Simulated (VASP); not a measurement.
# NbTe2 (P-3m1) in VASP: further runs

The runs below take NbTe2 through equation of state, with PBEsol.

Everything below comes from runs of VASP 6.6.1. Logs are shortened: lines on timing, memory, paths and dates and some standing lists are left out, and cuts for length are marked.

## 1. Starting point

It takes space group P-3m1 (No. 164, trigonal). Conventional cell: a = 3.627 Å, b = 3.627 Å, c = 6.732 Å, α = 90.00°, β = 90.00°, γ = 120.00°. Around Te (site symmetry 3m) lie 3 Nb at 2.78 Å. Nb (site symmetry -3m) has 6 Te at 2.78 Å as nearest neighbours.

Measurements of this composition are mostly on another form, of space group No. 12.

## 2. Equation of state, PBEsol, 24.54 Å³/atom (a relaxed cell with its volume scaled by 0.96)

File INCAR:

```
  ALGO = Normal
  EDIFF = 1E-6
  ENCUT = 520
  GGA = PS
  ISIF = 2
  ISMEAR = -1
  LASPH = T
  LCHARG = F
  LREAL = F
  LWAVE = F
  NELM = 100
  PREC = Accurate
  SIGMA = 0.05
```

File KPOINTS:

```
k-points
0
Gamma
  8 8 4
```

File POSCAR:

```
NbTe2                                   
1.0
    3.5780222858     -0.0000000000     -0.0000000000
   -1.7890111429      3.0986581948      0.0000000000
   -0.0000000000     -0.0000000000      6.6413615799
  Te              Nb            
     2     1
Direct
     0.3333333332999970    0.6666666667000030    0.2721857481840828
     0.6666666667000030    0.3333333332999970    0.7278142518159171
     0.0000000000000000    0.0000000000000000    0.0000000000000000
```

Potentials or basis: VASP PAW PBE potentials, release 64 (Te, Nb_sv).

Run with:

```bash
cat potpaw_PBE.64/Te/POTCAR potpaw_PBE.64/Nb_sv/POTCAR > POTCAR
mpirun -np 1 vasp_std > vasp.out
```

OUTCAR:

```text
EDIFF = 1E-6
   ENCUT = 520
   GGA = PS
   ISIF = 2
   ISMEAR = -1
   LASPH = T
   LREAL = F
   NELM = 100
   PREC = Accurate

 ion  position               nearest neighbor table
   1  0.333  0.667  0.272-   3 2.75   3 2.75   3 2.75   2 3.66   2 3.66   2 3.66
   2  0.667  0.333  0.728-   3 2.75   3 2.75   3 2.75   1 3.66   1 3.66   1 3.66
   3  0.000  0.000  0.000-   1 2.75   2 2.75   1 2.75   2 2.75   2 2.75   1 2.75

  LATTYP: Found a hexagonal cell.
 ALAT       =     3.5780222858
 C/A-ratio  =     1.8561543359

  Lattice vectors:

 A1 = (   3.5780222858,   0.0000000000,   0.0000000000)
 A2 = (  -1.7890111429,   3.0986581948,   0.0000000000)
 A3 = (   0.0000000000,   0.0000000000,   6.6413615799)

Analysis of symmetry for initial positions (statically):
=====================================================================
 Subroutine PRICEL returns:
 Original cell was already a primitive cell.

 Routine SETGRP: Setting up the symmetry group for a
 hexagonal supercell.

 Subroutine GETGRP returns: Found 12 space group operations
 (whereof 12 operations were pure point group operations)
 out of a pool of 24 trial point group operations.

The static configuration has the point symmetry D_3d.

Analysis of symmetry for dynamics (positions and initial velocities):
=====================================================================
 Subroutine PRICEL returns:
 Original cell was already a primitive cell.

 Routine SETGRP: Setting up the symmetry group for a
 hexagonal supercell.

 Subroutine GETGRP returns: Found 12 space group operations
 (whereof 12 operations were pure point group operations)
 out of a pool of 24 trial point group operations.

The dynamic configuration has the point symmetry D_3d.

 Subroutine INISYM returns: Found 12 space group operations
 (whereof 12 operations are pure point group operations),
 and found     1 'primitive' translations

----------------------------------------------------------------------------------------

                                     Primitive cell

  volume of cell :      73.6332

  direct lattice vectors                    reciprocal lattice vectors
     3.578022286  0.000000000  0.000000000     0.279484005  0.161360166  0.000000000
    -1.789011143  3.098658195  0.000000000     0.000000000  0.322720332  0.000000000
     0.000000000  0.000000000  6.641361580     0.000000000  0.000000000  0.150571534

  length of vectors
     3.578022286  3.578022286  6.641361580     0.322720332  0.322720332  0.150571534

  position of ions in fractional coordinates (direct lattice)
     0.333333333  0.666666667  0.272185748
     0.666666667  0.333333333  0.727814252
     0.000000000  0.000000000  0.000000000

  ion indices of the primitive-cell ions
   primitive index   ion index
                 1           1
                 2           2
                 3           3

----------------------------------------------------------------------------------------

 KPOINTS: k-points

Automatic generation of k-mesh.
 Grid dimensions read from file:
 generate k-points for:    8    8    4

 Generating k-lattice:

  Cartesian coordinates                     Fractional coordinates (reciprocal lattice)
     0.034935501  0.020170021  0.000000000     0.125000000  0.000000000  0.000000000
     0.000000000  0.040340041  0.000000000     0.000000000  0.125000000  0.000000000
     0.000000000  0.000000000  0.037642883     0.000000000  0.000000000  0.250000000

  Length of vectors
     0.040340041  0.040340041  0.037642883

  Shift w.r.t. Gamma in fractional coordinates (k-lattice)
     0.000000000  0.000000000  0.000000000

 Subroutine IBZKPT returns following result:
 ===========================================

 Found     35 irreducible k-points:

 Following reciprocal coordinates:
            Coordinates               Weight
  0.000000  0.000000  0.000000      1.000000
  0.125000  0.000000  0.000000      6.000000
  0.250000  0.000000  0.000000      6.000000
  0.375000  0.000000  0.000000      6.000000
  0.500000  0.000000  0.000000      3.000000
  0.125000  0.125000  0.000000      6.000000
[... 16 lines left out ...]
 -0.125000  0.500000  0.250000     12.000000
  0.250000  0.250000  0.250000     12.000000
 [... further k-points ...]
   k-points           NKPTS =     35   k-points in BZ     NKDIM =     35   number of bands    NBANDS=     16
   number of dos      NEDOS =    301   number of ions     NIONS =      3
   total plane-waves  NPLWV =  39200
   dimension x,y,z NGX =    28 NGY =   28 NGZ =   50
   dimension x,y,z NGXF=    56 NGYF=   56 NGZF=  100
   ions per type =               2   1
   NGX,Y,Z   is equivalent  to a cutoff of  13.01, 13.01, 12.52 a.u.
   NGXF,Y,Z  is equivalent  to a cutoff of  26.02, 26.02, 25.03 a.u.
 SYSTEM =  unknown system
   PREC   = accura    normal or accurate (medium, high low for compatibility)
   ISTART =      0    job   : 0-new  1-cont  2-samecut
   ICHARG =      2    charge: 1-file 2-atom 10-const
   ISPIN  =      1    spin polarized calculation?
   LNONCOLLINEAR =      F non collinear calculations
   LSORBIT =      F    spin-orbit coupling
   LASPH  =      T    aspherical Exc in radial PAW
   ENCUT  =  520.0 eV  38.22 Ry    6.18 a.u.   6.65  6.65 12.35*2*pi/ulx,y,z
   NELM   =    100;   NELMIN=  2; NELMDL= -5     # of ELM steps
   EDIFF  = 0.1E-05   stopping-criterion for ELM
   LREAL  =      F    real-space projection
   EDIFFG = 0.1E-04   stopping-criterion for IOM
   NSW    =      0    number of steps for IOM
   IBRION =     -1    ionic relax: 0-MD 1-quasi-New 2-CG
   NFREE  =      0    steps in history (QN), initial steepest desc. (CG)
   ISIF   =      2    stress and relaxation
   ISYM   =      2    0-nonsym 1-usesym 2-fastsym
   POTIM  = 0.5000    time-step for ionic-motion
   TEBEG  =    0.0;   TEEND  =   0.0 temperature during run
   PSTRESS=    0.0 pullay stress
   NELECT =      25.0000    total number of electrons
   NUPDOWN=      -1.0000    fix difference up-down
   EMIN   =  10.00;   EMAX   =-10.00  energy-range for DOS
   EFERMI =   0.00;   METHOD = LEGACY
   ISMEAR =    -1;   SIGMA  =   0.05  broadening in eV -4-tet -1-fermi 0-gaus
   EFERMI_NEDOS =   21; number of points for ismear=-14 and -15
   IALGO  =     38    algorithm
   IMIX   =      4    mixing-type and parameters
[... 38 lines left out ...]
  band No.  band energies     occupation
      1     -46.2389      2.00000
      2     -22.3765      2.00000
      3     -22.3124      2.00000
      4     -22.3124      2.00000
      5      -4.4000      2.00000
      6      -2.7451      2.00000
[... 8 lines left out ...]
     15      10.2552      0.00000
     16      12.5801      0.00000

 k-point     2 :       0.1250    0.0000    0.0000
  band No.  band energies     occupation
      1     -46.2368      2.00000
      2     -22.3698      2.00000
      3     -22.3403      2.00000
      4     -22.3187      2.00000
      5      -4.1795      2.00000
      6      -2.6471      2.00000
[... 8 lines left out ...]
     15      10.4217      0.00000
     16      12.0509      0.00000

 k-point     3 :       0.2500    0.0000    0.0000
  band No.  band energies     occupation
      1     -46.2316      2.00000
      2     -22.4074      2.00000
      3     -22.3533      2.00000
      4     -22.3339      2.00000
      5      -3.5630      2.00000
      6      -2.3898      2.00000
[... 8 lines left out ...]
     15      10.3699      0.00000
     16      12.6337      0.00000

 k-point     4 :       0.3750    0.0000    0.0000
  band No.  band energies     occupation
      1     -46.2264      2.00000
      2     -22.4732      2.00000
      3     -22.3490      2.00000
      4     -22.3369      2.00000
      5      -2.7310      2.00000
      6      -2.1073      2.00000
[... 8 lines left out ...]
     15      10.4394      0.00000
     16      12.5968      0.00000

 k-point     5 :       0.5000    0.0000    0.0000
  band No.  band energies     occupation
      1     -46.2242      2.00000
      2     -22.5002      2.00000
      3     -22.3552      2.00000
      4     -22.3301      2.00000
      5      -2.2012      2.00000
      6      -2.0407      2.00000
[... 8 lines left out ...]
     15      10.8123      0.00000
     16      11.9711      0.00000

 k-point     6 :       0.1250    0.1250    0.0000
  band No.  band energies     occupation
      1     -46.2331      2.00000
      2     -22.3846      2.00000
      3     -22.3585      2.00000
      4     -22.3324      2.00000
      5      -3.7597      2.00000
      6      -2.4680      2.00000
[... 8 lines left out ...]
     15      10.2573      0.00000
     16      11.8822      0.00000

 k-point     7 :       0.2500    0.1250    0.0000
  band No.  band energies     occupation
      1     -46.2279      2.00000
      2     -22.4440      2.00000
      3     -22.3553      2.00000
      4     -22.3412      2.00000
      5      -3.0214      2.00000
      6      -2.1860      2.00000
[... 8 lines left out ...]
     15      10.5784      0.00000
     16      11.7889      0.00000

 k-point     8 :       0.3750    0.1250    0.0000
  band No.  band energies     occupation
      1     -46.2242      2.00000
      2     -22.4852      2.00000
      3     -22.3706      2.00000
      4     -22.3301      2.00000
      5      -2.2743      2.00000
      6      -1.9908      2.00000
[... 8 lines left out ...]
     15      10.8486      0.00000
     16      11.9634      0.00000

 k-point     9 :       0.2500    0.2500    0.0000
  band No.  band energies     occupation
      1     -46.2242      2.00000
      2     -22.4642      2.00000
      3     -22.3920      2.00000
      4     -22.3302      2.00000
      5      -2.3276      2.00000
      6      -1.9601      2.00000
[... 8 lines left out ...]
     15      10.9321      0.00000
     16      11.1859      0.00000
[... 172 lines left out ...]
 k-point    19 :       0.1250    0.1250    0.2500
  band No.  band energies     occupation
      1     -46.2331      2.00000
      2     -22.3846      2.00000
      3     -22.3585      2.00000
      4     -22.3324      2.00000
      5      -3.6083      2.00000
      6      -2.7083      2.00000
[... 8 lines left out ...]
     15      10.5147      0.00000
     16      11.8230      0.00000

 k-point    20 :       0.2500    0.1250    0.2500
  band No.  band energies     occupation
      1     -46.2279      2.00000
      2     -22.4440      2.00000
      3     -22.3553      2.00000
      4     -22.3412      2.00000
      5      -2.8788      2.00000
      6      -2.3753      2.00000
[... 8 lines left out ...]
     15      10.7269      0.00000
     16      11.7467      0.00000

 k-point    21 :      -0.1250    0.3750    0.2500
  band No.  band energies     occupation
      1     -46.2279      2.00000
      2     -22.4440      2.00000
      3     -22.3553      2.00000
      4     -22.3412      2.00000
      5      -2.9713      2.00000
      6      -2.2422      2.00000
[... 8 lines left out ...]
     15      10.8928      0.00000
     16      11.2195      0.00000

 k-point    22 :       0.3750    0.1250    0.2500
  band No.  band energies     occupation
      1     -46.2242      2.00000
      2     -22.4852      2.00000
      3     -22.3706      2.00000
      4     -22.3302      2.00000
      5      -2.2277      2.00000
      6      -2.0436      2.00000
[... 8 lines left out ...]
     15      10.9501      0.00000
     16      11.7371      0.00000

 k-point    23 :      -0.1250    0.5000    0.2500
  band No.  band energies     occupation
      1     -46.2242      2.00000
      2     -22.4852      2.00000
      3     -22.3706      2.00000
      4     -22.3302      2.00000
      5      -2.4057      2.00000
      6      -1.8159      2.00000
[... 8 lines left out ...]
     15      11.0112      0.00000
     16      11.4550      0.00000

 k-point    24 :       0.2500    0.2500    0.2500
  band No.  band energies     occupation
      1     -46.2242      2.00000
      2     -22.4642      2.00000
      3     -22.3920      2.00000
      4     -22.3302      2.00000
      5      -2.3200      2.00000
      6      -1.9659      2.00000
[... 8 lines left out ...]
     15      10.9408      0.00000
     16      11.2545      0.00000

 [... further k-points ...]
[... 5 lines left out ...]
  --------------------------------------------------------------------------------------
  -------------------------------------------------------------------------------------
  Total        1.7424568      1.7424568      2.0336577     -0.0000000      0.0000000      0.0000000
  in kB       37.9139273     37.9139273     44.2501348     -0.0000000      0.0000000      0.0000000
  external PRESSURE =      40.0259965 kB  Pullay stress =       0.0000000 kB

 VOLUME and BASIS-vectors are now :
 -----------------------------------------------------------------------------
  energy-cutoff  :      520.00
  volume of cell :       73.63
      direct lattice vectors                 reciprocal lattice vectors
     3.578022286  0.000000000  0.000000000     0.279484005  0.161360166  0.000000000
    -1.789011143  3.098658195  0.000000000     0.000000000  0.322720332  0.000000000
     0.000000000  0.000000000  6.641361580     0.000000000  0.000000000  0.150571534

 POSITION                                       TOTAL-FORCE (eV/Angst)
 -----------------------------------------------------------------------------------
     -0.00000      2.06577      1.80768        -0.000000      0.000000      0.493319
      1.78901      1.03289      4.83368         0.000000      0.000000     -0.493319
      0.00000      0.00000      0.00000         0.000000      0.000000      0.000000
 -----------------------------------------------------------------------------------
    total drift:                               -0.000000      0.000000      0.000000

  FREE ENERGIE OF THE ION-ELECTRON SYSTEM (eV)
  ---------------------------------------------------
  free  energy   TOTEN  =       -19.3025347966 eV

  energy  without entropy=      -19.2871599432  energy(sigma->0) =      -19.29484737
```

It took 35 s on 1 thread of Intel Xeon Platinum 8259CL at 2.50GHz (Skylake/Cascade Lake), shared host; peak memory 0.21 GiB.

What came out:

* Free energy: -19.3025 eV
* Pressure: 4.0 GPa
* Largest force: 0.493 eV/Å
* Band gap on the k mesh: none (metal or under the smearing width)

Caveat: the PAW data sets were made with another functional, which shifts forces and pressure a little; this functional lacks dispersion, which binds the layers, so the pressure and a relaxed spacing across them are unreliable.

## 3. Equation of state, PBEsol, 25.06 Å³/atom (a relaxed cell with its volume scaled by 0.98)

INCAR is that of step 2.

KPOINTS is that of step 2.

File POSCAR:

```
NbTe2                                   
1.0
    3.6026990814     -0.0000000000     -0.0000000000
   -1.8013495406      3.1200289266      0.0000000000
   -0.0000000000     -0.0000000000      6.6871655210
  Te              Nb            
     2     1
Direct
     0.3333333332999970    0.6666666667000030    0.2721857481840828
     0.6666666667000030    0.3333333332999970    0.7278142518159171
     0.0000000000000000    0.0000000000000000    0.0000000000000000
```

Potentials or basis: VASP PAW PBE potentials, release 64 (Te, Nb_sv).

Run with:

```bash
cat potpaw_PBE.64/Te/POTCAR potpaw_PBE.64/Nb_sv/POTCAR > POTCAR
mpirun -np 1 vasp_std > vasp.out
```

Run time: 35 s. Hardware: 1 thread of Intel Xeon Platinum 8259CL at 2.50GHz (Skylake/Cascade Lake), shared host; peak memory 0.21 GiB.

It converged, with:

| Quantity | Value |
| --- | --- |
| Free energy | -19.3308 eV |
| Pressure | 1.9 GPa |
| Largest force | 0.240 eV/Å |
| Band gap on the k mesh | none (metal or under the smearing width) |

Caveat: the PAW data sets were made with another functional, which shifts forces and pressure a little; this functional lacks dispersion, which binds the layers, so the pressure and a relaxed spacing across them are unreliable.

## 4. Equation of state, PBEsol, 25.57 Å³/atom

INCAR is that of step 3.

KPOINTS is that of step 3.

File POSCAR:

```
NbTe2                                   
1.0
    3.6270423811     -0.0000000000     -0.0000000000
   -1.8135211905      3.1411108426      0.0000000000
   -0.0000000000     -0.0000000000      6.7323504424
  Te              Nb            
     2     1
Direct
     0.3333333332999970    0.6666666667000030    0.2721857481840828
     0.6666666667000030    0.3333333332999970    0.7278142518159171
     0.0000000000000000    0.0000000000000000    0.0000000000000000
```

Run with:

```bash
cat potpaw_PBE.64/Te/POTCAR potpaw_PBE.64/Nb_sv/POTCAR > POTCAR
mpirun -np 1 vasp_std > vasp.out
```

Run time: 37 s. Hardware: 1 thread of Intel Xeon Platinum 8259CL at 2.50GHz (Skylake/Cascade Lake), shared host; peak memory 0.21 GiB.

Results (log left out):

```yaml
Free_energy: -19.3396 eV
Pressure: -0.1 GPa
Largest_force: 0.006 eV/Å
Band_gap_on_the_k_mesh: none (metal or under the smearing width)
```

Caveat: the PAW data sets were made with another functional, which shifts forces and pressure a little; this functional lacks dispersion, which binds the layers, so the pressure and a relaxed spacing across them are unreliable.

## 5. Equation of state, PBEsol, 26.08 Å³/atom (a relaxed cell with its volume scaled by 1.02)

INCAR is that of step 4.

KPOINTS is that of step 4.

File POSCAR:

```
NbTe2                                   
1.0
    3.6510632294     -0.0000000000     -0.0000000000
   -1.8255316147      3.1619135074      0.0000000000
   -0.0000000000     -0.0000000000      6.7769368441
  Te              Nb            
     2     1
Direct
     0.3333333332999970    0.6666666667000030    0.2721857481840828
     0.6666666667000030    0.3333333332999970    0.7278142518159171
     0.0000000000000000    0.0000000000000000    0.0000000000000000
```

Run with:

```bash
cat potpaw_PBE.64/Te/POTCAR potpaw_PBE.64/Nb_sv/POTCAR > POTCAR
mpirun -np 1 vasp_std > vasp.out
```

Run time: 38 s. Hardware: 1 thread of Intel Xeon Platinum 8259CL at 2.50GHz (Skylake/Cascade Lake), shared host; peak memory 0.21 GiB.

It converged, with:

| Property | Result |
| --- | --- |
| Free energy | -19.3310 eV |
| Pressure | -1.8 GPa |
| Largest force | 0.212 eV/Å |
| Band gap on the k mesh | none (metal or under the smearing width) |

Caveat: the PAW data sets were made with another functional, which shifts forces and pressure a little; this functional lacks dispersion, which binds the layers, so the pressure and a relaxed spacing across them are unreliable.

## 6. Equation of state, PBEsol, 26.59 Å³/atom (a relaxed cell with its volume scaled by 1.04)

INCAR is that of step 5.

KPOINTS is that of step 5.

File POSCAR:

```
NbTe2                                   
1.0
    3.6747720965     -0.0000000000     -0.0000000000
   -1.8373860482      3.1824459887      0.0000000000
   -0.0000000000     -0.0000000000      6.8209441606
  Te              Nb            
     2     1
Direct
     0.3333333332999970    0.6666666667000030    0.2721857481840828
     0.6666666667000030    0.3333333332999970    0.7278142518159171
     0.0000000000000000    0.0000000000000000    0.0000000000000000
```

Potentials or basis: VASP PAW PBE potentials, release 64 (Te, Nb_sv).

Run with:

```bash
cat potpaw_PBE.64/Te/POTCAR potpaw_PBE.64/Nb_sv/POTCAR > POTCAR
mpirun -np 1 vasp_std > vasp.out
```

It took 40 s on 1 thread of Intel Xeon Platinum 8259CL at 2.50GHz (Skylake/Cascade Lake), shared host; peak memory 0.21 GiB.

The run converged. Its results:

- Free energy: -19.3067 eV
- Pressure: -3.3 GPa
- Largest force: 0.416 eV/Å
- Band gap on the k mesh: none (metal or under the smearing width)

Caveat: the PAW data sets were made with another functional, which shifts forces and pressure a little; this functional lacks dispersion, which binds the layers, so the pressure and a relaxed spacing across them are unreliable.

## 7. Equation of state, PBEsol

This step only gathers the single runs of the series.

What came out:

| Item | Value |
| --- | --- |
| Equilibrium volume | 25.56 Å³/atom |
| Bulk modulus at fixed shape and positions | 91 GPa |
| Pressure derivative of the bulk modulus | 4.3 (rough: it moves with the points fitted) |

Energy against volume, from the lowest point:
| volume (Å³/atom) | energy (meV/atom) |
| --- | --- |
| 24.544 | 12.35 |
| 25.056 | 2.94 |
| 25.567 | 0.00 |
| 26.078 | 2.87 |
| 26.590 | 10.95 |

Caveat: the cell was scaled at fixed shape and fractional positions, which overstates the stiffness of a crystal with free parameters, most of all of layers and chains; the PAW data sets were made with another functional, which shifts forces and pressure a little; this functional lacks dispersion, which binds the layers, so the pressure and a relaxed spacing across them are unreliable.
